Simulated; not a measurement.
LaHg$_{2}$, DFT, PBE, all-electron LAPW, Dirac equation with spin-orbit coupling, run on 1 thread of Intel(R) Xeon(R) Processor on a shared host.

The cell is COD entry 1523851, as deposited and not checked against the literature; nothing was relaxed.

Command: `dft run input.yaml --threads 1 --pin off --max-ram 4096MiB --backend cpu --events-out ev --progress --plain --runs-dir out`

```yaml
crystal:
  lattice:
    - [4.9579982887, 0.0, 0.0]
    - [-2.4789991444, 4.29375247, 0.0]
    - [0.0, 0.0, 3.64]
  atoms:
    - { symbol: La, position: [0.0, 0.0, 0.0] }
    - { symbol: Hg, position: [0.3333333333, 0.6666666667, 0.5] }
    - { symbol: Hg, position: [0.6666666667, 0.3333333333, 0.5] }
kpoints:
  mp_grid: { grid: [8, 8, 9] }
  band_path:
    path:
      - [0.0, 0.0, 0.0]
      - [0.5, 0.0, 0.0]
      - [0.3333333333, 0.3333333333, 0.0]
      - [0.0, 0.0, 0.0]
      - [0.0, 0.0, 0.5]
      - [0.5, 0.0, 0.5]
      - [0.3333333333, 0.3333333333, 0.5]
      - [0.0, 0.0, 0.5]
      - [0.5, 0.0, 0.5]
    npoints: 5
scf:
  occupations: { method: fermi_dirac, width: 0.08 }
hamiltonian:
  xc: pbe
  pseudopotentials: { kind: all_electron, lapw: { basis_error: 0.001 } }
output:
  forces: true
  stress: true
  eigenvalues: true
magnetization:
  noncollinear: true
  spin_orbit: true
```

(1) How large is the problem that the program sets up?

(2) Estimate the wall time and the peak memory.

(3) And the same cell and mesh by PAW with the default files, asked for forces, stress, eigenvalues, efg, write_density, write_potential, elf, noncollinear, spin_orbit and the same band path, on the same hardware?

## Answers

(1) 50 irreducible k-points, 705 plane waves at Γ, 142 bands.

(2) 13 min of wall time for 12 SCF iterations, with a peak of 1.4 GiB. Times on shared machines scatter by tens of per cent.

(3) 110 s, peak memory 0.99 GiB.
